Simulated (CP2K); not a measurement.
Crystal: SiO2.

```
Si O
1.0
     5.06907    0.00000    0.00000
    -2.53454    4.38995    0.00000
     0.00000    0.00000    8.55849
Si O
4 8
Direct
  0.33333 0.66667 0.43713
  0.33333 0.66667 0.06287
  0.66667 0.33333 0.56287
  0.66667 0.33333 0.93713
  0.42126 0.00000 0.00000
  0.33333 0.66667 0.25000
  0.66667 0.33333 0.75000
  0.00000 0.57874 0.50000
  0.57874 0.57874 0.00000
  0.57874 0.00000 0.50000
  0.42126 0.42126 0.50000
  0.00000 0.42126 0.00000
```

The cell comes from a database or a generator and needn't be the stable form of this composition.

Base run:

| Quantity | Value |
| --- | --- |
| Program | CP2K 2026.2 |
| Functional | PBE |
| Potentials or basis | POTENTIAL_UZH Si GTH-PBE-q4, O GTH-PBE-q6; TZV2P-MOLOPT-PBE-GTH basis |
| Density cutoff | 9524 eV |
| k mesh | 5 × 5 × 3 |
| Occupations | fermi-dirac, width 0.05 eV |
| Spin | no spin polarisation |

Its results: pressure 2.7 GPa; largest force 0.152 eV/Å.

**Question.** The run is repeated on the same cell with these changes: potentials or basis from POTENTIAL_UZH Si GTH-PBE-q4, O GTH-PBE-q6; TZV2P-MOLOPT-PBE-GTH basis to POTENTIAL_UZH Si GTH-PBE-q4, O GTH-PBE-q6; DZVP-MOLOPT-PBE-GTH basis; basis sets from Si TZV2P-MOLOPT-PBE-GTH-q4, O TZV2P-MOLOPT-PBE-GTH-q6 to Si DZVP-MOLOPT-PBE-GTH-q4, O DZVP-MOLOPT-PBE-GTH-q6. What comes out?

**Answer.** Pressure 4.1 GPa; largest force 0.295 eV/Å.

Caveats: the basis of atomic orbitals isn't converged, which shifts pressures, moduli and gaps.

Of two timed runs behind this (PBE band structure; inputs of 12 atoms), the shorter took 36 s of wall time and the longer 2 min, on 2 MPI ranks of Arm Neoverse V1. Launch command: `OMP_NUM_THREADS=1 mpirun -n 2 cp2k.psmp -i sio2_bands.inp -o sio2_bands.out`. The hosts were shared with other jobs, which can slow a run.
